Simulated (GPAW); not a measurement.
# MgO2 (Pa-3) in GPAW: notebook

One crystal, MgO2, is run at these levels: PBEsol; tasks: relaxation of cell and atoms.

Program: GPAW 26.7.0. These are calculated values, not measurements. Logs are shortened: lines on timing, memory, paths and dates and some standing lists are left out, and cuts for length are marked. The log counts tension as positive stress, the text compression.

### 1 Starting point

It takes space group Pa-3 (No. 205, cubic). The conventional cell has a = 4.829 Å, b = 4.829 Å, c = 4.829 Å, α = 90.00°, β = 90.00°, γ = 90.00°. Around Mg (site symmetry -3) lie 6 O at 2.07 Å. Around O (site symmetry 3) lie 1 O at 1.50 Å.

The cell is a database's computed one.

### 2 Relaxation of cell and atoms, PBEsol, target pressure 10 GPa, at which the enthalpy is minimised

File run.py:

```python
from ase import Atoms
from ase.filters import FrechetCellFilter
from ase.io import write
from ase.optimize import BFGS
from ase.units import GPa
from gpaw import GPAW, PW, setup_paths

setup_paths.insert(0, '.')

atoms = Atoms(['Mg', 'Mg', 'Mg', 'Mg', 'O', 'O', 'O', 'O', 'O', 'O', 'O', 'O'],
              cell=[[4.82861247, 0.0, 0.0],
                    [0.0, 4.82861247, 0.0],
                    [0.0, 0.0, 4.82861247]],
              scaled_positions=[[0.0, 0.0, 0.0],
                                [0.5, 0.0, 0.5],
                                [0.5, 0.5, 0.0],
                                [0.0, 0.5, 0.5],
                                [0.58942444, 0.91057556, 0.08942444],
                                [0.91057556, 0.08942444, 0.58942444],
                                [0.08942444, 0.58942444, 0.91057556],
                                [0.41057556, 0.41057556, 0.41057556],
                                [0.58942444, 0.58942444, 0.58942444],
                                [0.91057556, 0.41057556, 0.08942444],
                                [0.08942444, 0.91057556, 0.41057556],
                                [0.41057556, 0.08942444, 0.91057556]],
              pbc=True)

calc = GPAW(mode=PW(800),
            xc='PBEsol',
            kpts={'size': (4, 4, 4), 'gamma': True},
            occupations={'name': 'fermi-dirac', 'width': 0.05},
            nbands=71,
            convergence={'density': 1e-05, 'forces': 0.0001},
            maxiter=150,
            txt='gpaw.txt')
atoms.calc = calc
opt = BFGS(FrechetCellFilter(atoms, scalar_pressure=10 * GPa), trajectory='relax.traj', logfile='-')
done = opt.run(fmax=0.02, steps=60)
calc.write('gs.gpw')
write('result.traj', atoms)
print('Converged:', done)
print('Cell:', atoms.cell.cellpar().round(4))
print('Volume:', round(atoms.get_volume(), 4))
print(atoms.get_scaled_positions().round(5))
```

Potentials or basis: PAW data sets generated in the run's folder for this functional, pw.

Started as:

```sh
$ gpaw-setup -f PBEsol Mg O
$ OMP_NUM_THREADS=1 python run.py
```

gpaw.txt:

```text
__  _  _
 | _ |_)|_||  |
 |__||  | ||/\| - 26.7.0

Input parameters:
  mode=PW(ecut=800.0),
  convergence={'density': 1e-05, 'forces': 0.0001},
  kpts=MonkhorstPack(size=(4, 4, 4), gamma=True),
  maxiter=150,
  nbands=71,
  occupations=Occupations(name='fermi-dirac', width=0.05),
  xc=XC(name='PBEsol')

Diagonalizing LCAO Hamiltonian
Converting LCAO to pw mode
    .-----------.
   /|           |
  / O           |
 *  | O         |
 | MgO    O     |
 |  |  O    O   |
 |  .--Mg--O----.
 | /     Mg  O /
 |/           /
 Mg----------*

Atoms  # Å, Bohr magnetons
|    | symbol |        x |        y |        z |    initial magnetic moments |
|----|--------|----------|----------|----------|-----------------------------|
|  0 |     Mg | 0.000000 | 0.000000 | 0.000000 | ( 0.0000,  0.0000,  0.0000) |
|  1 |     Mg | 2.414306 | 0.000000 | 2.414306 | ( 0.0000,  0.0000,  0.0000) |
|  2 |     Mg | 2.414306 | 2.414306 | 0.000000 | ( 0.0000,  0.0000,  0.0000) |
|  3 |     Mg | 0.000000 | 2.414306 | 2.414306 | ( 0.0000,  0.0000,  0.0000) |
|  4 |      O | 2.846102 | 4.396817 | 0.431796 | ( 0.0000,  0.0000,  0.0000) |
|  5 |      O | 4.396817 | 0.431796 | 2.846102 | ( 0.0000,  0.0000,  0.0000) |
|  6 |      O | 0.431796 | 2.846102 | 4.396817 | ( 0.0000,  0.0000,  0.0000) |
|  7 |      O | 1.982510 | 1.982510 | 1.982510 | ( 0.0000,  0.0000,  0.0000) |
|  8 |      O | 2.846102 | 2.846102 | 2.846102 | ( 0.0000,  0.0000,  0.0000) |
|  9 |      O | 4.396817 | 1.982510 | 0.431796 | ( 0.0000,  0.0000,  0.0000) |
| 10 |      O | 0.431796 | 4.396817 | 1.982510 | ( 0.0000,  0.0000,  0.0000) |
| 11 |      O | 1.982510 | 0.431796 | 4.396817 | ( 0.0000,  0.0000,  0.0000) |

Unit cell  # Å
| periodic |        x |        y |        z |  lengths |    angles |
|----------|----------|----------|----------|----------|-----------|
|      yes | 4.828612 | 0.000000 | 0.000000 | 4.828612 | 90.000000 |
|      yes | 0.000000 | 4.828612 | 0.000000 | 4.828612 | 90.000000 |
|      yes | 0.000000 | 0.000000 | 4.828612 | 4.828612 | 90.000000 |

Number of symmetries: 6
Symmetry operations  # r_c * U_cc + t_c -> r_c
|   | kind |            matrix            |
|---|------|------------------------------|
| 0 |  E   |  1, 0, 0,  0, 1, 0,  0, 0, 1 |
| 1 |  C3  |  0, 1, 0,  0, 0, 1,  1, 0, 0 |
| 2 |  C3  |  0, 0, 1,  1, 0, 0,  0, 1, 0 |
| 3 |  S6  |  0, 0,-1, -1, 0, 0,  0,-1, 0 |
| 4 |  S6  |  0,-1, 0,  0, 0,-1, -1, 0, 0 |
| 5 |  i   | -1, 0, 0,  0,-1, 0,  0, 0,-1 |

BZ-sampling:
  Number of BZ points: 64
  Number of IBZ points: 14
[... 217 lines left out ...]
Interpolating wave functions to new cell

          O

           OO   O
         Mg
             O   OO
             Mg
               Mg  O
       Mg

Atoms  # Å, Bohr magnetons
|    | symbol |        x |        y |        z |    initial magnetic moments |
|----|--------|----------|----------|----------|-----------------------------|
|  0 |     Mg | 0.000000 | 0.000000 | 0.000000 | ( 0.0000,  0.0000,  0.0000) |
|  1 |     Mg | 2.412775 | 0.000000 | 2.412775 | ( 0.0000,  0.0000,  0.0000) |
|  2 |     Mg | 2.412775 | 2.412775 | 0.000000 | ( 0.0000,  0.0000,  0.0000) |
|  3 |     Mg | 0.000000 | 2.412775 | 2.412775 | ( 0.0000,  0.0000,  0.0000) |
|  4 |      O | 2.841234 | 4.397091 | 0.428459 | ( 0.0000,  0.0000,  0.0000) |
|  5 |      O | 4.397091 | 0.428459 | 2.841234 | ( 0.0000,  0.0000,  0.0000) |
|  6 |      O | 0.428459 | 2.841234 | 4.397091 | ( 0.0000,  0.0000,  0.0000) |
|  7 |      O | 1.984316 | 1.984316 | 1.984316 | ( 0.0000,  0.0000,  0.0000) |
|  8 |      O | 2.841234 | 2.841234 | 2.841234 | ( 0.0000,  0.0000,  0.0000) |
|  9 |      O | 4.397091 | 1.984316 | 0.428459 | ( 0.0000,  0.0000,  0.0000) |
| 10 |      O | 0.428459 | 4.397091 | 1.984316 | ( 0.0000,  0.0000,  0.0000) |
| 11 |      O | 1.984316 | 0.428459 | 4.397091 | ( 0.0000,  0.0000,  0.0000) |

Unit cell  # Å
| periodic |        x |        y |        z |  lengths |    angles |
|----------|----------|----------|----------|----------|-----------|
|      yes | 4.825550 | 0.000000 | 0.000000 | 4.825550 | 90.000000 |
|      yes | 0.000000 | 4.825550 | 0.000000 | 4.825550 | 90.000000 |
|      yes | 0.000000 | 0.000000 | 4.825550 | 4.825550 | 90.000000 |

Number of symmetries: 6
Symmetry operations  # r_c * U_cc + t_c -> r_c
|   | kind |            matrix            |
|---|------|------------------------------|
| 0 |  E   |  1, 0, 0,  0, 1, 0,  0, 0, 1 |
| 1 |  C3  |  0, 1, 0,  0, 0, 1,  1, 0, 0 |
| 2 |  C3  |  0, 0, 1,  1, 0, 0,  0, 1, 0 |
| 3 |  S6  |  0, 0,-1, -1, 0, 0,  0,-1, 0 |
| 4 |  S6  |  0,-1, 0,  0, 0,-1, -1, 0, 0 |
| 5 |  i   | -1, 0, 0,  0,-1, 0,  0, 0,-1 |

BZ-sampling:
  Number of BZ points: 64
  Number of IBZ points: 14
[... 1690 lines left out ...]
convergence criteria:
- Maximum integral of absolute [dens]ity change: 1e-05 electrons / valence electron
- Maximum change in the atomic [forces] across last 2 cycles: 0.0001 eV/Ang OR
Maximum error relative to the maximum force is below inf
- Maximum [total energy] change in last 3 cyles: 0.0005 eV / valence electron
- Maximum integral of absolute [eigenst]ate change: 4e-08 eV^2 / valence electron
maximum number of iterations: 150

SCF iterations
|iter     | |      energy | eigst |  dens |force |
|---------|-|-------------|-------|-------|------|
|iter:   1| |  -71.573002 | -2.49 |       |      |
|iter:   2| |  -71.571965 | -4.40 | -2.62 |      |
|iter:   3| |  -71.566678c| -3.76 | -2.66 |      |
|iter:   4| |  -71.566690c| -5.12 | -3.45 |      |
|iter:   5| |  -71.566702c| -6.90 | -3.86 |      |
|iter:   6| |  -71.566705c| -7.70c| -4.26 |      |
|iter:   7| |  -71.566705c| -8.79c| -5.32c|      |
|iter:   8| |  -71.566705c| -9.35c| -5.71c|-3.50 |
|iter:   9| |  -71.566705c|-10.03c| -6.56c|-4.34c|

Converged in 9 steps
Energy contributions relative to reference atoms: (reference = -38022.476817)

Energy contributions:
  Kinetic:          90.866167
  Coulomb:         -79.072699
  Zero:              1.619999
  External:          0.000000
  Xc:              -84.980173
  Entropy:           0.000000
  Spinorbit:         0.000000
  ----------------------------
  Free energy:     -71.566705
  Extrapolated:    -71.566705

dipole moment: (-13.608373, -13.608373, -13.608373)  # |e|*Ang

Fermi level: 7.033
Eigenvalues  # (at kpt = [0.000, 0.000, 0.000])
| band index |      eig [eV] | occ [0-2] |
|------------|---------------|-----------|
|          0 |       -67.306 |     2.000 |
|        ... |               |           |
|         36 |         2.866 |     2.000 |
|         37 |         2.866 |     2.000 |
|         38 |         2.866 |     2.000 |
|         39 |         4.373 |     2.000 |
|         40 |         4.373 |     2.000 |
|         41 |         4.373 |     2.000 |
[... 27 lines left out ...]
Forces  # eV/Ang
|        x |        y |        z |
|----------|----------|----------|
| -0.00000 |  0.00000 | -0.00000 |  # Mg   0
|  0.00000 |  0.00000 |  0.00000 |  # Mg   1
|  0.00000 |  0.00000 |  0.00000 |  # Mg   2
| -0.00000 |  0.00000 |  0.00000 |  # Mg   3
|  0.00348 | -0.00360 |  0.00350 |  # O    4
| -0.00360 |  0.00350 |  0.00348 |  # O    5
|  0.00350 |  0.00348 | -0.00360 |  # O    6
| -0.00355 | -0.00355 | -0.00355 |  # O    7
|  0.00355 |  0.00355 |  0.00355 |  # O    8
| -0.00350 | -0.00348 |  0.00360 |  # O    9
|  0.00360 | -0.00350 | -0.00348 |  # O   10
| -0.00348 |  0.00360 | -0.00350 |  # O   11

# Writing to gs.gpw (mode='')
```

Run time: 10 min. Hardware: 1 thread of Arm Neoverse V2, shared host; peak memory 0.46 GiB.

Results:

| Property | Result |
| --- | --- |
| Free energy | -71.5667 eV |
| Relaxed volume | 8.90 Å³/atom |
| Relaxed cell | a = 4.744 Å, b = 4.744 Å, c = 4.744 Å, α = 90.00°, β = 90.00°, γ = 90.00° |
| Space group after relaxing (to 0.05 Å) | Pa-3 (No. 205) |
| Energy change on relaxing (the enthalpy is what falls) | +16.6 meV/atom |
| Ionic steps | 8 |
| Pressure after relaxing | 10.1 GPa |
| Largest force after relaxing | 0.006 eV/Å |
| Band gap on the k mesh | 4.19 eV, indirect (least direct gap 4.41 eV) |

Forces in eV/Å, atoms in the order of the input:
```
Mg   0.000  0.000  0.000
Mg   0.000  0.000  0.000
Mg   0.000  0.000  0.000
Mg   0.000  0.000  0.000
O    0.003 -0.004  0.004
O   -0.004  0.004  0.003
O    0.004  0.003 -0.004
O   -0.004 -0.004 -0.004
O    0.004  0.004  0.004
O   -0.004 -0.003  0.004
O    0.004 -0.004 -0.003
O   -0.003  0.004 -0.004
```

Step by step:
```tsv
step	energy change (eV)	largest force (eV/Å)	pressure (GPa)	volume (Å³)
1	0.0000	0.3716	0.90	112.58
2	-0.0086	0.1135	1.61	112.37
3	0.0044	0.2489	2.96	111.80
4	0.0261	0.4078	4.17	111.10
5	0.1192	0.5636	7.98	108.65
6	0.1920	0.3374	10.21	107.00
7	0.2071	0.0810	10.38	106.64
8	0.1992	0.0062	10.07	106.75
```

Final structure:
```
CELL_PARAMETERS angstrom
4.74383 -0.00002 -0.00002
-0.00002 4.74383 -0.00002
-0.00002 -0.00002 4.74383
ATOMIC_POSITIONS crystal
Mg 0.00000 0.00000 0.00000
Mg 0.50000 0.00000 0.50000
Mg 0.50000 0.50000 0.00000
Mg 0.00000 0.50000 0.50000
O 0.58938 0.91063 0.08938
O 0.91063 0.08938 0.58938
O 0.08938 0.58938 0.91063
O 0.41062 0.41062 0.41062
O 0.58938 0.58938 0.58938
O 0.91062 0.41062 0.08937
O 0.08937 0.91062 0.41062
O 0.41062 0.08937 0.91062
```

Levels at points of the mesh, in eV from the valence-band top:
```
           k point  band 42  band 43  band 44  band 45  band 46  band 47
(0.00, 0.00, 0.00)    -0.55     0.00     0.00     4.82     4.91     4.91
(0.50, 0.00, 0.00)    -0.78    -0.13    -0.13     4.28     4.28     4.71
(0.50, 0.50, 0.00)    -0.51    -0.51    -0.51     4.48     4.48     4.48
(0.50, 0.50, 0.50)    -0.59    -0.59    -0.59     4.80     4.80     4.80
```

Caveat: the real-space grid changes only in steps as the cell moves. A k mesh can miss the band edges.

### 3 Relaxation of cell and atoms, PBEsol, target pressure 20 GPa, at which the enthalpy is minimised

run.py: that of step 2 with these lines changed.

```diff
@@ -36,3 +36,3 @@
 atoms.calc = calc
-opt = BFGS(FrechetCellFilter(atoms, scalar_pressure=10 * GPa), trajectory='relax.traj', logfile='-')
+opt = BFGS(FrechetCellFilter(atoms, scalar_pressure=20 * GPa), trajectory='relax.traj', logfile='-')
 done = opt.run(fmax=0.02, steps=60)
```

Potentials or basis: PAW data sets generated in the run's folder for this functional, pw.

Started as:

```sh
$ gpaw-setup -f PBEsol Mg O
$ OMP_NUM_THREADS=1 python run.py
```

gpaw.txt:

```text
__  _  _
 | _ |_)|_||  |
 |__||  | ||/\| - 26.7.0

Input parameters:
  mode=PW(ecut=800.0),
  convergence={'density': 1e-05, 'forces': 0.0001},
  kpts=MonkhorstPack(size=(4, 4, 4), gamma=True),
  maxiter=150,
  nbands=71,
  occupations=Occupations(name='fermi-dirac', width=0.05),
  xc=XC(name='PBEsol')

Diagonalizing LCAO Hamiltonian
Converting LCAO to pw mode
    .-----------.
   /|           |
  / O           |
 *  | O         |
 | MgO    O     |
 |  |  O    O   |
 |  .--Mg--O----.
 | /     Mg  O /
 |/           /
 Mg----------*

Atoms  # Å, Bohr magnetons
|    | symbol |        x |        y |        z |    initial magnetic moments |
|----|--------|----------|----------|----------|-----------------------------|
|  0 |     Mg | 0.000000 | 0.000000 | 0.000000 | ( 0.0000,  0.0000,  0.0000) |
[... 292 lines left out ...]
| 5 |  i   | -1, 0, 0,  0,-1, 0,  0, 0,-1 |
[... 221 lines left out ...]
          O
           OO   O
         Mg
             O   OO
             Mg
               Mg  O
       Mg

Atoms  # Å, Bohr magnetons
|    | symbol |         x |         y |         z |    initial magnetic moments |
|----|--------|-----------|-----------|-----------|-----------------------------|
|  0 |     Mg |  0.000000 | -0.000000 | -0.000000 | ( 0.0000,  0.0000,  0.0000) |
|  1 |     Mg |  2.391136 | -0.000000 |  2.391136 | ( 0.0000,  0.0000,  0.0000) |
|  2 |     Mg |  2.391136 |  2.391136 | -0.000000 | ( 0.0000,  0.0000,  0.0000) |
|  3 |     Mg | -0.000000 |  2.391136 |  2.391136 | ( 0.0000,  0.0000,  0.0000) |
|  4 |      O |  2.806501 |  4.366907 |  0.415365 | ( 0.0000,  0.0000,  0.0000) |
|  5 |      O |  4.366907 |  0.415365 |  2.806501 | ( 0.0000,  0.0000,  0.0000) |
|  6 |      O |  0.415365 |  2.806501 |  4.366907 | ( 0.0000,  0.0000,  0.0000) |
|  7 |      O |  1.975771 |  1.975771 |  1.975771 | ( 0.0000,  0.0000,  0.0000) |
|  8 |      O |  2.806500 |  2.806500 |  2.806500 | ( 0.0000,  0.0000,  0.0000) |
|  9 |      O |  4.366907 |  1.975771 |  0.415365 | ( 0.0000,  0.0000,  0.0000) |
[... 1272 lines left out ...]
|        x |        y |        z |
|----------|----------|----------|
| -0.00000 |  0.00000 |  0.00000 |  # Mg   0
|  0.00000 | -0.00000 |  0.00000 |  # Mg   1
|  0.00000 |  0.00000 |  0.00000 |  # Mg   2
|  0.00000 | -0.00000 | -0.00000 |  # Mg   3
|  0.00687 | -0.00685 |  0.00686 |  # O    4
| -0.00685 |  0.00686 |  0.00687 |  # O    5
|  0.00686 |  0.00687 | -0.00685 |  # O    6
| -0.00687 | -0.00687 | -0.00687 |  # O    7
|  0.00687 |  0.00687 |  0.00687 |  # O    8
| -0.00686 | -0.00687 |  0.00685 |  # O    9
|  0.00685 | -0.00686 | -0.00687 |  # O   10
| -0.00687 |  0.00685 | -0.00686 |  # O   11

# Writing to gs.gpw (mode='')
```

It took 9.4 min on 1 thread of Arm Neoverse V2, shared host; peak memory 0.45 GiB.

Results:

| Item | Value |
| --- | --- |
| Free energy | -71.0716 eV |
| Relaxed volume | 8.46 Å³/atom |
| Relaxed cell | a = 4.665 Å, b = 4.665 Å, c = 4.665 Å, α = 90.00°, β = 90.00°, γ = 90.00° |
| Space group after relaxing (to 0.05 Å) | Pa-3 (No. 205) |
| Energy change on relaxing (the enthalpy is what falls) | +57.9 meV/atom |
| Ionic steps | 7 |
| Pressure after relaxing | 20.1 GPa |
| Largest force after relaxing | 0.012 eV/Å |
| Band gap on the k mesh | 4.37 eV, indirect (least direct gap 4.61 eV) |

Forces in eV/Å, atoms in the order of the input:
```
Mg   0.000  0.000  0.000
Mg   0.000  0.000  0.000
Mg   0.000  0.000  0.000
Mg   0.000  0.000  0.000
O    0.007 -0.007  0.007
O   -0.007  0.007  0.007
O    0.007  0.007 -0.007
O   -0.007 -0.007 -0.007
O    0.007  0.007  0.007
O   -0.007 -0.007  0.007
O    0.007 -0.007 -0.007
O   -0.007  0.007 -0.007
```

The path:
| step | energy change (eV) | largest force (eV/Å) | pressure (GPa) | volume (Å³) |
| --- | --- | --- | --- | --- |
| 1 | 0.0000 | 0.3716 | 0.90 | 112.58 |
| 2 | -0.0057 | 0.0988 | 1.93 | 112.13 |
| 3 | 0.1334 | 0.9864 | 7.64 | 109.37 |
| 4 | 0.2676 | 1.1583 | 11.50 | 107.08 |
| 5 | 0.6720 | 0.5924 | 20.27 | 101.86 |
| 6 | 0.7170 | 0.1586 | 20.67 | 101.33 |
| 7 | 0.6943 | 0.0119 | 20.08 | 101.49 |

Final structure:
```
Mg O
1.0
     4.66458   -0.00001   -0.00001
    -0.00001    4.66458   -0.00001
    -0.00001   -0.00001    4.66458
Mg O
4 8
Direct
  0.00000 0.00000 0.00000
  0.50000 0.00000 0.50000
  0.50000 0.50000 0.00000
  0.00000 0.50000 0.50000
  0.59020 0.90981 0.09020
  0.90981 0.09020 0.59020
  0.09020 0.59020 0.90981
  0.40981 0.40981 0.40981
  0.59019 0.59019 0.59019
  0.90980 0.40980 0.09019
  0.09019 0.90980 0.40980
  0.40980 0.09019 0.90980
```

Caveat: the real-space grid changes only in steps as the cell moves. PBEsol gaps usually lie below the measured ones, often by a third to a half.

### 4 For comparison

An earlier run on the cell as given: functional PBEsol; potentials or basis PAW data sets generated in the run's folder for this functional; cutoff 800 eV; basis pw; k mesh 6 × 6 × 6; occupations fermi-dirac, width 0.05 eV; no spin polarisation.

* Pressure: 0.9 GPa
* Largest force: 0.372 eV/Å
* Band gap on the k mesh: 3.89 eV, indirect (least direct gap 4.02 eV)

### 5 Summary

| task | cell | k mesh | optimizer | fmax | max steps | target pressure | convergence | gap on the mesh (eV) | pressure (GPa) | largest force (eV/Å) |
| --- | --- | --- | --- | --- | --- | --- | --- | --- | --- | --- |
| relaxation of cell and atoms | relaxed to 10 GPa | 4 × 4 × 4 | BFGS | 0.02 eV/Å | 60 | 10 GPa | density=1e-05 forces=0.0001 | 4.19 | 10.1 | 0.01 |
| relaxation of cell and atoms | relaxed to 20 GPa | 4 × 4 × 4 | BFGS | 0.02 eV/Å | 60 | 20 GPa | density=1e-05 forces=0.0001 | 4.37 | 20.1 | 0.01 |
| single point | as given | 6 × 6 × 6 | - | - | - | - | - | 3.89 | 0.9 | 0.37 |

Alike in all rows: level PBEsol; potentials or basis PAW data sets generated in the run's folder for this functional, pw; no spin polarisation; cutoff (eV) 800; smearing fermi-dirac 0.05 eV.

Caveats: the real-space grid changes only in steps as the cell moves (some runs).

Total energies depend on the potentials used, so only differences within one code and one set of settings carry meaning.
